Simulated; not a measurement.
# NaHF₂: moving Na off its site

NaHF₂, R-3m, a = 3.457 Å, c = 13.917 Å (as given, not relaxed at this level: -4.0 GPa, forces to 2.31 eV/Å). The structure is a COD entry; whether it is the stable form wasn't checked. The program: PBEsol, PAW, 420 eV, Γ-centred 12×12×12 mesh on 4 atoms, Gaussian smearing 0.05 eV; no spin polarisation.

```
CELL_PARAMETERS angstrom
1.72845 0.99792 4.63887
-1.72845 0.99792 4.63887
0.00000 -1.99584 4.63887
ATOMIC_POSITIONS crystal
Na 0.00000 0.00000 0.00000
H 0.50000 0.50000 0.50000
F 0.41000 0.41000 0.41000
F 0.59000 0.59000 0.59000
```

Atom 1 (Na) moves by x along the unit vector (0.707, 0.707, 0.000), with its periodic images; all else is held. y is the free energy of the cell over the start, F the force along the path summed over the moved atoms. Symmetry makes y even in x.

```tsv
x (Å)	y (meV)	F (eV/Å)
-0.5000	553.6	2.66
-0.2500	?	?
0.0000	0.0	0.00
0.0625	7.0	-0.22
0.1250	28.2	-0.46
0.1875	64.6	-0.71
0.3125	190.0	-1.32
0.3750	284.1	-1.70
0.4375	403.9	-2.14
```

Fit y = c2 x² + c4 x⁴ to the energies of the other rows, give the force constant, and predict energy and force of the missing row.

Least squares on the rows shown. y = 1772.3 x² + 1767.4 x⁴. The force constant is 2 c2 = 3.54 eV/Å², for the cell as given, at -4.0 GPa (for all images moving together, not for a lone atom). The force −dy/dx at the missing row is 1.00 eV/Å (computed 1.00). At x = -0.2500 the fit asked for gives 117.7 meV. The run gave 117.7 meV, the same to the digits shown.

Timing: 9 of the runs behind this (PBEsol single point; inputs of 4 atoms) took 6 to 70 s of wall time each (median 47 s), on one thread of Arm Neoverse V1. Launch command: `dft run input.yaml --threads 1 --pin off --max-ram 2560MiB --backend cpu --events-out ev --progress --plain --runs-dir out`. The hosts were shared, and the program was a development build.
